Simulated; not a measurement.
Band structure of BaGaSnH

```
Ba Ga Sn H
1.0
     4.59140    0.00000    0.00000
    -2.29570    3.97627    0.00000
     0.00000    0.00000    5.42570
Ba Ga Sn H
1 1 1 1
Direct
  0.33333 0.66667 0.00000
  0.00000 0.00000 0.58770
  0.66667 0.33333 0.45940
  0.00000 0.00000 0.90920
```

Atoms are numbered in the order listed.

The cell is COD entry 4124025, as deposited and not checked against the literature; nothing was relaxed.

Spin–orbit coupling is left out, though it moves levels of the heavy atoms by tenths of an eV or more.

Method: DFT, PBE, all-electron LAPW, scalar-relativistic.

The runs use a Γ-centred 6×6×5 k mesh, Fermi–Dirac smearing of 0.02 eV, basis error target 0.5 meV/atom, no spin polarisation.

Points in fractions of the reciprocal vectors of this cell: Γ (0, 0, 0), M (0.5, 0, 0), K (0.333, 0.333, 0), A (0, 0, 0.5), L (0.5, 0, 0.5), H (0.333, 0.333, 0.5). The path joins them by straight lines in the order Γ–M–K–Γ–A–L–H–A–L; legs that retrace an earlier one aren't tabulated. Energies are in eV from the top of the valence band.

Question: Is there a gap, and where are the band edges?

Answer: 0.11 eV, direct at A (0, 0, 0.5) (so small a gap may close at points that the mesh and path miss).

Question: List the levels between -14 and 3.5 eV at the symmetry points.

Answer: 
Γ: -13.28, -13.02 (×2), -9.21, -4.64, -1.36, -0.50 (×2), 0.53, 3.01 (×2), 3.28
M: -13.46, -13.18, -13.10, -7.32, -6.48, -3.24, -1.24, -0.83, 0.55, 1.51, 2.60, 2.86
K: -13.36, -13.27, -13.17, -6.79, -6.68, -3.11, -2.94, -0.90, 0.73, 2.37, 3.31
A: -13.43, -13.02 (×2), -8.59, -5.64, -0.29, 0.00 (×2), 0.11, 1.40 (×2), 2.40 (×2), 2.62
L: -13.42, -13.26, -13.09, -7.62, -5.99, -3.66, -1.70, -1.22, 1.46, 2.87, 3.40
H: -13.33, -13.24, -13.24, -6.87, -6.86, -3.53, -2.35, -0.87, 2.54, 3.26, 3.32

Kohn–Sham gaps of semilocal functionals usually fall short of measured ones.

Cost: the run behind this (4 atoms in its input) needed 2.2 min of wall time on one thread (processor not recorded). The program was a development build.
